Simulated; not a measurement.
## Trial inputs on CsCl

All trials start from this input:

```yaml
crystal:
  lattice:
    - [0.0, 3.5065508129, 3.5065508129]
    - [3.5065508129, 0.0, 3.5065508129]
    - [3.5065508129, 3.5065508129, 0.0]
  atoms:
    - { symbol: Cs, position: [0.0, 0.0, 0.0] }
    - { symbol: Cl, position: [0.5, 0.5, 0.5] }
basis:
  ecutwfc: 420
kpoints:
  mp_grid: { grid: [4, 4, 4] }
hamiltonian:
  xc: pbe
scf:
  occupations: { method: gaussian, width: 0.1 }
output:
  forces: true
  stress: true
  eigenvalues: true
```

Command:

```bash
dft run input.yaml --threads 1 --pin off --max-ram 1331MiB --backend cpu --events-out ev --progress --plain --runs-dir out
```

The run converges in 6 SCF iterations on 8 irreducible k-points: pressure 0.36 GPa, gap on the sampled k-points 4.92 eV.

These settings were drawn at random to show what each does; none of the numbers is a converged property of the crystal. Each trial's input is given as a difference from the reference's; energies are extrapolated to zero smearing where there is one, and pressure is positive in compression.

Question: Trial 1:

```diff
 basis:
-  ecutwfc: 420
+  ecutwfc: 600
 kpoints:
-  mp_grid: { grid: [4, 4, 4] }
+  mp_grid: { kspacing: 0.74 }
 hamiltonian:
-  xc: pbe
+  xc: revpbe
 scf:
-  occupations: { method: gaussian, width: 0.1 }
+  occupations: { method: fermi_dirac, width: "100 K" }
+  n_extra_bands: 1
+  convergence: { dr2_threshold: "1e-13 eV" }
```

How does this run end?

Answer: The run converges in 8 SCF iterations on 4 irreducible k-points: pressure 1.34 GPa, gap on the sampled k-points 5.23 eV.

Question: Trial 2:

```diff
 hamiltonian:
-  xc: pbe
+  xc: rpbe
 scf:
+  convergence: { dr2_threshold: "1e-8 eV" }
```

How does this run end?

Answer: The run converges in 6 SCF iterations on 8 irreducible k-points: pressure 1.56 GPa, gap on the sampled k-points 5.23 eV. It warns that the SCF threshold is loose for the stress.

Question: Trial 3:

```diff
 basis:
-  ecutwfc: 420
+  ecutwfc: "38 Ry"
 kpoints:
+  band_path: { path: [VBM, CBM], npoints: 5 }
 scf:
-  occupations: { method: gaussian, width: 0.1 }
+  occupations: { method: tetrahedron }
```

How does this run end?

Answer: The run converges in 5 SCF iterations on 8 irreducible k-points: energy 0.08 meV per atom below the reference, pressure 0.36 GPa, gap on the sampled k-points 4.91 eV. It warns that the printed bands weren't solved further after the SCF; that forces and stress under tetrahedra may miss the energy's slope.

Question: Trial 4:

```diff
 crystal:
   atoms:
-    - { symbol: Cl, position: [0.5, 0.5, 0.5] }
+    - { symbol: Cl, position: [0.5, 0.5, 0.5], spin: 5.0 }
 basis:
-  ecutwfc: 420
+  ecutwfc: 520
 kpoints:
-  mp_grid: { grid: [4, 4, 4] }
+  mp_grid: { grid: [1, 1, 1] }
 scf:
-  occupations: { method: gaussian, width: 0.1 }
+  occupations: { method: fermi_dirac }
+  lower_state_search: "off"
 output:
+  populations: true
+magnetization:
+  spin_polarized: true
```

What happens?

Answer: The run converges in 13 SCF iterations on 1 irreducible k-point: energy 1.02 eV per atom above the reference, pressure 7.77 GPa, gap on the sampled k-points 4.28 eV, cell moment 0.00 μB. It warns that the starting moments were lost.

Question: Trial 5:

```diff
 kpoints:
-  mp_grid: { grid: [4, 4, 4] }
+  mp_grid: { grid: [1, 1, 1] }
+magnetization:
+  spin_polarized: true
+  initial_magnetization: 4.0
+  spin_locking: { lock_magnetization: hard }
```

What happens?

Answer: The run converges in 11 SCF iterations on 1 irreducible k-point: energy 7.46 eV per atom above the reference, pressure 7.85 GPa, cell moment 4.00 μB. It warns that the SCF threshold is loose for the stress.

Question: Trial 6:

```diff
 basis:
+  precision: f64
 kpoints:
-  mp_grid: { grid: [4, 4, 4] }
+  mp_grid: { grid: [2, 2, 2] }
 scf:
-  occupations: { method: gaussian, width: 0.1 }
+  occupations: { method: methfessel_paxton, width: "0.01 Ry" }
+  mixing: { preconditioner: kerker_dos }
+  initial_density: { chi_scale: 0, normalization: atom }
+  algorithm: direct_min
+  max_iter: 75
 output:
-  forces: true
+  forces: false
```

What happens?

Answer: The run converges in 7 SCF iterations on 3 irreducible k-points: energy 9.74 meV per atom above the reference, pressure 0.45 GPa, gap on the sampled k-points 4.90 eV.

Wall time of the runs with 2 atoms in the input: RPBE single point, 2.5 s; PBE single point (5 runs), 2.4 to 7.5 s each; revPBE single point, 3 s. They ran on one thread (processor not recorded). Each time covers all that its run computed. The program was a development build.
